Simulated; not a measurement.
## MgCN2: energy from the work of forces and stress

```yaml
crystal:
  lattice:
    - [1.63004, 0.94111, 4.71568]
    - [-1.63004, 0.94111, 4.71568]
    - [0.00000, -1.88221, 4.71568]
  atoms:
    - { symbol: Mg, position: [0.00000, 0.00000, 0.00000] }
    - { symbol: C, position: [0.50000, 0.50000, 0.50000] }
    - { symbol: N, position: [0.41340, 0.41340, 0.41340] }
    - { symbol: N, position: [0.58660, 0.58660, 0.58660] }
```

Level of theory: DFT PBEsol, scalar-relativistic, plane waves, PAW.

Plane waves to 420 eV, a k mesh through Γ of 9×9×9 on the computed 4-atom cell and Gaussian smearing (0.02 eV); no spin polarisation.

At the start the stress (GPa, compression positive, xx yy zz yz xz xy) is -0.13 -0.13 3.00 0.00 0.00 0.00 and the forces (eV/Å) are Mg1 (0.00, 0.00, 0.00); C2 (0.00, 0.00, 0.00); N3 (0.00, 0.00, -0.39); N4 (0.00, 0.00, 0.39). Each variant moves atoms by u and then strains the cell by ε, so an atom ends at (r + u)(1 + ε); shears are tensor components, each standing twice in ε. The starting volume is 43.40 Å³.

Variant 1: strain (xx yy zz yz xz xy, %) -0.43 -0.43 8.57 0.00 0.00 0.00, moves (Å) N3 (0.000, 0.000, 0.085); N4 (0.000, 0.000, -0.085). There the stress is -2.18 -2.18 -25.17 0.00 0.00 0.00 GPa and the forces (eV/Å) are Mg1 (0.00, 0.00, 0.00); C2 (0.00, 0.00, 0.00); N3 (0.00, 0.00, -0.48); N4 (0.00, 0.00, 0.48).

Variant 2: strain (xx yy zz yz xz xy, %) 6.23 4.42 2.33 -1.61 -0.03 -0.61, moves (Å) Mg1 (0.007, 0.019, 0.032); C2 (-0.034, -0.001, -0.005); N3 (0.009, -0.010, -0.009); N4 (0.018, -0.008, -0.018). There the stress is -8.75 -7.57 -16.93 1.08 0.25 0.47 GPa and the forces (eV/Å) are Mg1 (0.01, -0.12, -0.14); C2 (0.69, -0.10, -0.52); N3 (-0.33, 0.16, 1.17); N4 (-0.37, 0.06, -0.51).

Variant 3: no strain, moves (Å) Mg1 (0.176, -0.079, -0.116). There the stress is 1.55 2.21 4.65 -0.34 -0.39 1.18 GPa and the forces (eV/Å) are Mg1 (-0.90, 0.36, 0.89); C2 (0.06, -0.02, -1.55); N3 (0.33, -0.18, 0.16); N4 (0.51, -0.15, 0.50).

Variant 4: no strain, moves (Å) Mg1 (0.090, 0.000, 0.000). There the stress is 0.33 0.05 3.30 -0.33 0.00 0.00 GPa and the forces (eV/Å) are Mg1 (-0.46, 0.00, 0.00); C2 (0.03, 0.00, 0.00); N3 (0.22, -0.04, -0.34); N4 (0.22, 0.04, 0.34).

Q: Estimate each change of free energy from forces and stresses by the trapezoid rule along the path (r + tu)(1 + tε), t from 0 to 1, and compare with the computed change.

A: The derivative of the energy along the path is −F·u(1 + tε) for the atoms and −V σ(1 + tε)⁻¹ : ε for the cell, with F, σ and V taken at t (σ positive in compression; 1 eV/Å³ = 160.2 GPa). Averaging t = 0 and t = 1 gives, in meV per atom:
```csv
variant,work on atoms,work on cell,sum,computed
1,19.2,63.0,82.2,85.3
2,5.8,46.2,52.0,55.5
3,36.2,0.0,36.2,36.1
4,5.2,0.0,5.2,5.2
```

The rule is exact for a quadratic energy surface and overshoots a term ct³ by c/2, so the difference between the last two columns measures the net anharmonic part along the path (terms of opposite sign can cancel, and the finite basis adds a little): 0 to 6 % here.

Run times: 5 timed runs behind this (PBEsol single point; inputs of 4 atoms) needed 5.6 to 69 s of wall time each (median 23 s), on one thread (processor not recorded). Launch command: `dft run input.yaml --threads 1 --pin off --max-ram 1331MiB --backend cpu --events-out ev --progress --plain --runs-dir out`. The program was a development build.
